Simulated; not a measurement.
**NaBH4: field gradients at two levels of theory**

Cell: a Materials Project structure (computed, not necessarily an observed phase), atoms as given.

Space group Pnma (No. 62); a = 7.5400, b = 4.2730, c = 7.0214 Å.

| site | Wyckoff | site symmetry | x | y | z |
| --- | --- | --- | --- | --- | --- |
| Na | 4c | .m. | 0.5108 | 0.2500 | 0.2516 |
| B | 4c | .m. | 0.7734 | 0.2500 | 0.9233 |
| H9 | 8d | 1 | 0.6805 | 0.5151 | 0.5095 |
| H17 | 4c | .m. | 0.3360 | 0.2500 | 0.7374 |
| H21 | 4c | .m. | 0.3900 | 0.7500 | 0.0901 |

One atom of each set is listed.

First run. Computed with an electronic-structure code: DFT, PBE, plane waves and PAW, scalar-relativistic, 420 eV cutoff, Γ-centred 4×7×4 k-points, Fermi–Dirac smearing 0.02 eV.

| site | V_zz (10²¹ V/m²) | η |
| --- | --- | --- |
| Na | 0.36 | 0.04 |
| B | 0.30 | 0.11 |
| H9 | 1.76 | 0.05 |
| H17 | 1.77 | 0.08 |
| H21 | 1.71 | 0.00 |

Second run. The same atoms and settings, except that the functional is r2SCAN and the cutoff is 500 eV.

Question: Given the first result, estimate the second.

Answer: 

```
site  V_zz     η  change of V_zz
  Na  0.39  0.03           +0.03
   B  0.30  0.07            0.00
  H9  1.75  0.05           -0.01
 H17  1.77  0.08            0.00
 H21  1.72  0.00           +0.01
```

The largest change of V_zz is on Na, from 0.36 to 0.39.

The lattice is static: at room temperature BH₄ may turn and average the couplings of its hydrogen.

Of two timed runs behind this (inputs of 24 atoms), the shorter needed 26 s of wall time and the longer 56 s, on one thread of Arm Neoverse V2. Launch command: `dft run input.yaml --threads 1 --pin off --max-ram 2560MiB --backend cpu --events-out ev --progress --plain --runs-dir out`. The hosts were shared, so the times are rough. The program was a development build.
